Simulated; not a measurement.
# HfCo (Cmcm) in the unnamed code: convergence with ecutrho ratio

Aim: find how far ecutrho ratio must go before the results for HfCo settle, at LDA. This setting moves, with any that are tied to it; all else stays.

Everything below comes from runs of the unnamed code. Logs are shortened: lines on timing, memory, paths and dates and some standing lists are left out, and cuts for length are marked.

### 1 The crystal as given

It takes space group Cmcm (No. 63, orthorhombic). Conventional cell: a = 3.166 Å, b = 9.398 Å, c = 4.180 Å, α = 90.00°, β = 90.00°, γ = 90.00°. Hf (site symmetry m2m) is surrounded by 7 Co at 2.58 to 2.67 Å. Co (site symmetry m2m) is surrounded by 7 Hf at 2.58 to 2.67 Å and 2 Co at 2.63 Å.

The cell comes from a database or a generator and needn't be the stable form of this composition.

### 2 With ecutrho ratio 4

The input, input.yaml:

```yaml
crystal:
  lattice:
    - [1.58300207, -4.69879556, 0.0]
    - [1.58300207, 4.69879556, 0.0]
    - [0.0, 0.0, 4.17999741]
  atoms:
    - { symbol: Hf, position: [0.14051806, 0.85948194, 0.25] }
    - { symbol: Hf, position: [0.85948194, 0.14051806, 0.75] }
    - { symbol: Co, position: [0.41517246, 0.58482754, 0.25], spin: 2.0 }
    - { symbol: Co, position: [0.58482754, 0.41517246, 0.75], spin: 2.0 }
hamiltonian:
  xc: lda
  pseudopotentials: { kind: paw, source: jth, xc_functional: pbe }
magnetization:
  spin_polarized: true
kpoints:
  mp_grid: { grid: [7, 7, 6] }
scf:
  occupations: { method: gaussian, width: 0.05 }
output:
  forces: true
  stress: true
  eigenvalues: true
basis:
  ecutrho_ratio: 4
```

Potentials or basis: JTH PAW.

The run is started by

```console
dft run input.yaml --threads 2 --pin off --max-ram 5632MiB --backend cpu --events-out ev --progress --plain --runs-dir out
```

Run time: 60 s. Hardware: 2 threads of Arm Neoverse V1, shared host; peak memory 1.3 GiB.

What came out:

```yaml
Free_energy: -28586.2830 eV
Pressure: -8.8 GPa
Largest_force: 0.169 eV/Å
Band_gap_on_the_k_mesh: none (metal or under the smearing width)
Net_moment: 0.00 μB per cell
Absolute_moment: 0.00 μB per cell
```

### 3 With ecutrho ratio 5

input.yaml: that of step 2 with these lines changed.

```diff
@@ -24,2 +24,2 @@
 basis:
-  ecutrho_ratio: 4
+  ecutrho_ratio: 5
```

Potentials or basis: JTH PAW.

The run is started by

```console
dft run input.yaml --threads 2 --pin off --max-ram 5632MiB --backend cpu --events-out ev --progress --plain --runs-dir out
```

Run time: 62 s. Hardware: 2 threads of Arm Neoverse V1, shared host; peak memory 1.3 GiB.

What came out:

| Quantity | Value |
| --- | --- |
| Free energy | -28586.2830 eV |
| Pressure | -8.8 GPa |
| Largest force | 0.169 eV/Å |
| Band gap on the k mesh | none (metal or under the smearing width) |
| Net moment | 0.00 μB per cell |
| Absolute moment | 0.00 μB per cell |

### 4 With ecutrho ratio 6

input.yaml: that of step 3 with these lines changed.

```diff
@@ -24,2 +24,2 @@
 basis:
-  ecutrho_ratio: 5
+  ecutrho_ratio: 6
```

The run is started by

```console
dft run input.yaml --threads 2 --pin off --max-ram 5632MiB --backend cpu --events-out ev --progress --plain --runs-dir out
```

Run time: 59 s. Hardware: 2 threads of Arm Neoverse V1, shared host; peak memory 1.4 GiB.

What came out:

* Free energy: -28586.2830 eV
* Pressure: -8.8 GPa
* Largest force: 0.169 eV/Å
* Band gap on the k mesh: none (metal or under the smearing width)
* Net moment: 0.00 μB per cell
* Absolute moment: 0.00 μB per cell

### 5 With ecutrho ratio 8

input.yaml: that of step 4 with these lines changed.

```diff
@@ -24,2 +24,2 @@
 basis:
-  ecutrho_ratio: 6
+  ecutrho_ratio: 8
```

The run is started by

```console
dft run input.yaml --threads 2 --pin off --max-ram 5632MiB --backend cpu --events-out ev --progress --plain --runs-dir out
```

Run time: 61 s. Hardware: 2 threads of Arm Neoverse V1, shared host; peak memory 1.5 GiB.

The run converged. Its results:

- Free energy: -28586.2830 eV
- Pressure: -8.8 GPa
- Largest force: 0.169 eV/Å
- Band gap on the k mesh: none (metal or under the smearing width)
- Net moment: 0.00 μB per cell
- Absolute moment: 0.00 μB per cell

### 6 With ecutrho ratio 10

input.yaml: that of step 5 with these lines changed.

```diff
@@ -24,2 +24,2 @@
 basis:
-  ecutrho_ratio: 8
+  ecutrho_ratio: 10
```

Potentials or basis: JTH PAW.

The run is started by

```console
dft run input.yaml --threads 2 --pin off --max-ram 5632MiB --backend cpu --events-out ev --progress --plain --runs-dir out
```

Run time: 62 s. Hardware: 2 threads of Arm Neoverse V1, shared host; peak memory 1.7 GiB.

It converged, with:

```yaml
Free_energy: -28586.2830 eV
Pressure: -8.8 GPa
Largest_force: 0.169 eV/Å
Band_gap_on_the_k_mesh: none (metal or under the smearing width)
Net_moment: 0.00 μB per cell
Absolute_moment: 0.00 μB per cell
```

### 7 With ecutrho ratio 12

input.yaml: that of step 6 with these lines changed.

```diff
@@ -24,2 +24,2 @@
 basis:
-  ecutrho_ratio: 10
+  ecutrho_ratio: 12
```

Potentials or basis: JTH PAW.

The run is started by

```console
dft run input.yaml --threads 2 --pin off --max-ram 5632MiB --backend cpu --events-out ev --progress --plain --runs-dir out
```

Standard output:

```text
Warning: the checks of this Hf dataset prove no rule for summing its radial tables, as where they were carried onto another mesh than they were made on, and Gregory's rule is taken, under which a leading mesh point left out moves its sums only by what lay on the interval it spanned. That does not make them correct, and they differ from Quantum ESPRESSO's on this file; a re-export a fraction of a mesh step off can move them. hamiltonian.pseudopotentials.radial_quadrature: simpson_from_first_knot sums it by `pw.x`'s rule; on a PAW file no value gives `pw.x`'s numbers. What more to know: hamiltonian.pseudopotentials.radial_quadrature, in the input reference
Warning: the checks of this Co dataset prove no rule for summing its radial tables, as where they were carried onto another mesh than they were made on, and Gregory's rule is taken, under which a leading mesh point left out moves its sums only by what lay on the interval it spanned. That does not make them correct, and they differ from Quantum ESPRESSO's on this file; a re-export a fraction of a mesh step off can move them. hamiltonian.pseudopotentials.radial_quadrature: simpson_from_first_knot sums it by `pw.x`'s rule; on a PAW file no value gives `pw.x`'s numbers. What more to know: hamiltonian.pseudopotentials.radial_quadrature, in the input reference
Warning: RAYON_NUM_THREADS=2 ignored (pool sized by the plan → 2); use --threads N
Engine: dft, aarch64-unknown-linux-gnu
Pseudopotentials: kind: paw
Pseudopotential: Hf, paw, valence charge 12, recommended cutoff 1230 eV (normal), Hf.paw
Pseudopotential: Co, paw, valence charge 17, recommended cutoff 1320 eV (normal), Co.paw
Functional definition: SPW92
  exchange = slater_x
  correlation = pw_c
Crystal: 4 atoms, lattice volume = 62.183 Å³
Basis set: ecut = 1320 eV, 6807 PW (Γ)
Bands: 38, of which v1, the nominal top of the filled ones, is band 29 counted from 1 (28 counted from 0)
Symmetry: 8 space group operations
Space group: Cmcm (ITA 63), of the structure as read, at distance tolerance 4.0e-5 Å
Magnetic group: BNS 63.457 (UNI 555), of the structure as read, at distance tolerance 4.0e-5 Å
k-points: 64 of 294
Non-local potential: Hf, projectors of the file, l = 0: 2, l = 1: 2, l = 2: 2
Non-local potential: Co, projectors of the file, l = 0: 2, l = 1: 2, l = 2: 2
PAW form: soft (Blöchl's): semilocal exchange-correlation on the pseudo side does not see the compensation charge
PAW frozen core: Co, regenerated for the run's functional, and the local potential with it (the file was generated under x = pbe(κ = 0.804, μ = 0.2195149727645171), c = pbe(β = 0.06672455060314922))
PAW one-centre angular grid: Hf, 590 points (default); XC on 64 Gauss nodes
PAW one-centre angular grid: Co, 590 points (default); XC on 64 Gauss nodes
Initial density: superposition of atomic densities (chi_scale 0.1, normalization cell)
Starting moments: Σ|m| = 4 μB on 2 of 4 sites
Initial wavefunctions: pseudopotential atomic-orbital guess
Functional: x = slater, c = lda
SCF iter   1: F=—  HF=-28588.467515 eV  |F-HF|=—  |Δ(HF+E_count)|=         —  Δρ=1.63e-1 (↑1.63e-1 ↓4.54e-2)  dr2=9.81e0  dr2_m=5.19e0  M=0.644 μB ∫|m|=0.877 μB  β_m=0.30  ethr=3.10e-3  ⟨swp⟩=7.9  Hψ=24258  notcnv=0  defer=1
Mixer restart at iter 1: flushing history
preconditioner: auto → Kerker (q_TF=auto, 2.697 Å⁻¹)  [metal: Δε(μ)=0.006 eV  Ē_g=5.244 eV  σ=0.050 eV  W_gap=0.07  n_scr=22 (ndim 8)  ℏωp=24.0 eV  f_vac=0.000  D(μ)=4.25/eV (n_scr^D=44)]
spin=Collinear: Kerker preconditioning applied to the charge; magnetization (m = ρ↑ − ρ↓) channel mixes plain (no charge-response kernel on spin).
[... 14 lines left out ...]
SCF converged after 12 iterations
Magnetization: -0.0000 μB (29.0000 up, 29.0000 down)
Absolute magnetization: 0.0000 μB (∫|ρ↑−ρ↓|, with the PAW one-centre terms)
Spin contamination: 0.0000 ħ² per cell (⟨S²⟩ above its minimum at these occupations)
Per-site moments (μB) at R_I (Å): [(-3.2111714635211856e-8, 1.064699522084933), (-3.211171481972049e-8, 1.064699522084933), (-1.4723905304389831e-6, 1.064699522084933), (-1.4723905303362247e-6, 1.064699522084933)]
Free energy (F): -28586.283034 eV
Harris-Foulkes:  -28586.283034 eV  (|F-HF|=6.38e-9)
Internal energy: -28586.277887 eV  (E = F + TS)
E sigma→0 (E₀):  -28586.280460 eV
Entropy (-TS):   -0.005147 eV (-1.287 meV/atom)
Fermi energy:    17.236058 eV
--- Per-component energies (eV) ---
  E_band       = -726.130208
  E_kinetic    = 945.388138
  E_local      = -7081.827993  (includes V_loc(G=0)·N_el)
  E_nonlocal   = 654.213353
  E_hartree    = 2790.386156
  E_xc         = -659.807188
  E_vxc        = -443.325786  (∫ρ·V_xc dr)
  E_paw        = -18244.406761  (= ΣΔE_a)
  E_vpaw       = -381.357835  (= ΣTr[D̂ρ^β])
  E_aug_tail   = 0.000354  (compensation charges beyond the density's cutoff)
  E_ewald      = -6991.060224
  E_core_change = 0.836279  (= ΣΔE_core)
  E_smearing   = -0.005147  (= −TS)
  E_closure    = -0.000000  (closes the sum)
  Σ components = -28586.283034   (vs F -28586.283034, Δ=0.00e0)
--- Forces (eV/Å), atoms counted from 1 ---
  atom   1  Hf     0.00000000     0.16905638     0.00000000
  atom   2  Hf     0.00000000    -0.16905638     0.00000000
  atom   3  Co     0.00000000    -0.03857586     0.00000000
  atom   4  Co     0.00000000     0.03857586     0.00000000
  max |Σ_I F_I| component: 0.00e0 eV/Å
--- Stress (GPa, compression-positive) ---
       -8.208842       0.000000       0.000000
        0.000000      -8.239510       0.000000
        0.000000       0.000000      -9.847992
  P = ⅓ Tr σ = -8.7654 GPa (-87.654 kbar)
--- Band table (eV; the first three rows and the last of 128) ---
  k-point 0 ↑: bands = ["-76.4562", "-76.4467", "-44.2598", "-44.2301", "-40.2188", "-40.1923", "-40.1599", "-40.1575", "-40.1336", "-40.1236", "-13.0936", "-13.0461", "-12.7884", "-12.7765", "-12.7533", "-12.6910", "9.3759", "13.2756", "13.6346", "14.0227", "14.3623", "15.3530", "15.9824", "16.0077", "16.0305", "16.1492", "16.4723", "16.5563", "17.7588", "18.3794", "18.7616", "18.9915", "19.3868", "20.3031", "20.5669", "21.6343", "22.5450", "22.6139"]
  k-point 1 ↑: bands = ["-76.4556", "-76.4473", "-44.2582", "-44.2324", "-40.2172", "-40.1956", "-40.1590", "-40.1555", "-40.1329", "-40.1243", "-13.0738", "-13.0400", "-12.8134", "-12.7953", "-12.7497", "-12.6958", "9.7102", "13.3065", "13.5063", "14.4894", "14.4937", "15.4690", "15.7272", "15.8330", "16.1464", "16.2278", "16.3434", "16.4328", "17.6596", "18.1660", "18.6372", "18.7549", "19.4551", "19.8215", "20.2176", "22.1885", "22.2479", "22.6834"]
  k-point 2 ↑: bands = ["-76.4538", "-76.4490", "-44.2534", "-44.2385", "-40.2133", "-40.2022", "-40.1564", "-40.1530", "-40.1310", "-40.1261", "-13.0231", "-13.0181", "-12.8712", "-12.8456", "-12.7395", "-12.7083", "10.6456", "13.0259", "13.5921", "14.5777", "15.1586", "15.2143", "15.7555", "15.8264", "16.1241", "16.3227", "16.3715", "16.5696", "16.6539", "18.0096", "18.5174", "18.6862", "19.0630", "19.5641", "19.7837", "20.9781", "22.4863", "22.7078"]
  k-point 63 ↓: bands = ["-76.4514", "-76.4514", "-44.2480", "-44.2480", "-40.2051", "-40.2051", "-40.1537", "-40.1537", "-40.1285", "-40.1285", "-13.1310", "-13.1310", "-12.7674", "-12.7674", "-12.7235", "-12.7235", "12.7145", "12.7145", "13.9366", "13.9366", "15.0739", "15.0739", "15.5903", "15.5903", "15.6031", "15.6031", "16.4200", "16.4200", "16.9803", "16.9803", "18.7630", "18.7630", "20.1557", "20.1557", "20.2792", "20.2792", "22.0463", "22.0463"]
```

It took 62 s on 2 threads of Arm Neoverse V1, shared host; peak memory 1.9 GiB.

What came out:

- Free energy: -28586.2830 eV
- Pressure: -8.8 GPa
- Largest force: 0.169 eV/Å
- Band gap on the k mesh: none (metal or under the smearing width)
- Net moment: 0.00 μB per cell
- Absolute moment: 0.00 μB per cell

### 8 Summary

```csv
ecutrho ratio,"energy less the tightest run, at zero smearing (meV/atom)",SCF cycles,CPU time (s),peak memory (GiB)
4,0.00,12,120,1.3
5,0.00,12,120,1.3
6,0.00,12,120,1.4
8,0.00,12,120,1.5
10,0.00,12,120,1.7
12,0.00,12,120,1.9
```

Against the tightest run, the energy stays within 1 meV/atom from 4 on. The tightest run that finished is the yardstick and may itself not be fully converged.

Caveats: the starting moments collapsed, and a magnetic state may lie lower; the starting moments weren't kept.
